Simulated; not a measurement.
# From the elastic tensor of AlGaN2 at 22 GPa (stress–strain coefficients) to moduli and sound speeds

Theory: DFT PBE, scalar-relativistic, plane waves, PAW. Plane waves to 420 eV; Γ-centred k mesh 8×8×6; fixed occupations. No spin polarisation.

The structure is tetragonal, space group P-4m2 (No. 115). Conventional cell: a = 3.069 Å, b = 3.069 Å, c = 4.312 Å, α = 90.00°, β = 90.00°, γ = 90.00°. Around Al (site symmetry -4m2) lie 4 N at 1.85 Å. Ga (site symmetry -4m2) is surrounded by 4 N at 1.91 Å. Around N (site symmetry 2mm) lie 2 Al at 1.85 Å and 2 Ga at 1.91 Å.

Other phases may be more stable at this pressure.

Relaxed-ion constants (GPa, on the Cartesian axes of the calculation):
C11 = 464.5, C12 = 116.0, C13 = 230.4, C22 = 464.5, C23 = 230.4, C33 = 337.3, C44 = 170.3, C55 = 170.3, C66 = 59.6 GPa; the others vanish.

Density 5.100 g/cm³; 4 atoms in 40.61 Å³.

The values that follow are for a polycrystal of randomly turned grains, by Hill's mean where one number stands. In a crystal this anisotropic the Voigt and Reuss bounds lie far apart, so Hill's mean and the sound speeds and Debye temperature from it are rough.

```
Bulk modulus, Voigt / Reuss / Hill          : 268.9 / 268.8 / 268.8 GPa
Shear modulus, Voigt / Reuss / Hill         : 126.0 / 95.7 / 110.9 GPa
Young's modulus                             : 292 GPa
Poisson ratio                               : 0.319
Pugh ratio B/G                              : 2.42
Universal anisotropy index                  : 1.58
Longitudinal and transverse sound speeds    : 9038 and 4663 m/s
Debye temperature from the mean sound speed : 718 K
```

Whether AlGaN2 exists in this form wasn't checked.

Cost: 1 run of about 4.4 core-minutes, on Intel Xeon Platinum 8375C (Ice Lake) (shared hosts).

The strong anisotropy is mainly that of zinc blende, not a sign of weak bonding between Al and Ga layers. The tetragonal a axes lie along the face diagonals of the parent cubic cell, so C66 (59.6 GPa) measures the soft shear that mostly bends the tetrahedral bond angles. C44 (170.3 GPa) belongs to the stiffer cubic shear, which also stretches bonds. The same rotation explains why C11 exceeds C33: the a axes follow the zigzag bond chains, while c is a cube axis.

Compression probably widens the contrast, since it raises the resistance to volume change while tending to soften the bond-bending shear in tetrahedral networks. The high Pugh ratio is therefore poor evidence of ductility: it reflects a soft shear under load, not metallic bonding or easy dislocation glide. The constants satisfy the elastic stability conditions for a tetragonal crystal, so the lattice resists any small homogeneous strain at this pressure. This doesn't exclude phonon instabilities at finite wavevector.
